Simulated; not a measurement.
## TaP: equation of state with PBE

The system is TaP.

```
CELL_PARAMETERS angstrom
3.32030 0.00000 0.00000
-1.66015 2.87547 0.00000
0.00000 0.00000 3.31201
ATOMIC_POSITIONS crystal
Ta 0.66667 0.33333 0.00000
P 0.00000 0.00000 0.50000
```

Measurements of this composition are mostly on another form, of space group No. 109.

| Quantity | Value |
| --- | --- |
| Program | unnamed code |
| Task | equation of state |
| Functional | PBE |
| Potentials or basis | all-electron LAPW, scalar-relativistic |
| Basis error allowed | 0.0005 eV/atom |
| k mesh | 9 × 9 × 8 |
| Occupations | fermi-dirac, width 0.05 eV |
| Spin | no spin polarisation |

```json
{
  "Equilibrium volume": "15.94 Å³/atom",
  "Bulk modulus at fixed shape and positions": "204 GPa",
  "Pressure derivative of the bulk modulus": "4.2"
}
```

Energy against volume, from the lowest point:
```tsv
volume (Å³/atom)	energy (meV/atom)
14.862	51.59
15.178	24.45
15.494	7.59
15.811	0.00
16.127	0.75
16.443	9.03
16.759	24.09
```

All runs of the series together: 4.3 min on 1 thread of Arm Neoverse V1 (shared host).

Caveat: the cell was scaled at fixed shape and fractional positions, which overstates the stiffness of a crystal with free parameters, most of all of layers and chains. Spin-orbit coupling is left out, which matters for the levels of Ta.
